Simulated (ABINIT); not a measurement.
TaRu:

```
Ta Ru
1.0
     3.05300    0.00000    0.00000
     0.00000    3.05300    0.00000
     0.00000    0.00000    3.38900
Ta Ru
1 1
Direct
  0.50000 0.50000 0.50000
  0.00000 0.00000 0.00000
```

- Program: ABINIT 10.8.3 (patched build)
- Task: relaxation of cell and atoms
- Functional: PBE
- Dispersion: D3
- Potentials or basis: JTH PAW PBE v2.0
- Cutoff: 517 eV
- k mesh: 7 × 7 × 6
- Occupations: fermi-dirac, width 0.05 eV
- Spin: no spin polarisation

At the start: pressure -4.7 GPa; volume 15.79 Å³/atom.

Problem. Where does the relaxation end?

Solution. Over 5 steps the energy falls by 4.7 meV/atom and the volume is 15.50 Å³/atom (-1.8 %); space group P4/mmm (No. 123, to 0.05 Å).

Step by step:
```tsv
step	energy change (eV)	largest force (eV/Å)	pressure (GPa)	volume (Å³)
1	0.0000	0.0000	-4.66	31.59
2	-0.0068	0.0000	-2.20	31.28
3	-0.0087	0.0000	0.12	31.00
4	-0.0091	0.0000	0.11	31.00
5	-0.0094	0.0000	-0.01	31.01
```

Final structure:
```
Ta Ru
1.0
     3.04169    0.00000    0.00000
     0.00000    3.04169    0.00000
     0.00000    0.00000    3.35170
Ta Ru
1 1
Direct
  0.50000 0.50000 0.50000
  0.00000 0.00000 0.00000
```

Caveat: the log and the count of SCF iterations are those of the last ABINIT call alone; pairwise dispersion overbinds metals, which lowers pressure and volume.

The PBE+D3 cell relaxation behind this (2 atoms in its input) took 2.3 min of wall time on one thread of Arm Neoverse V1. The host was shared, so the time is rough.
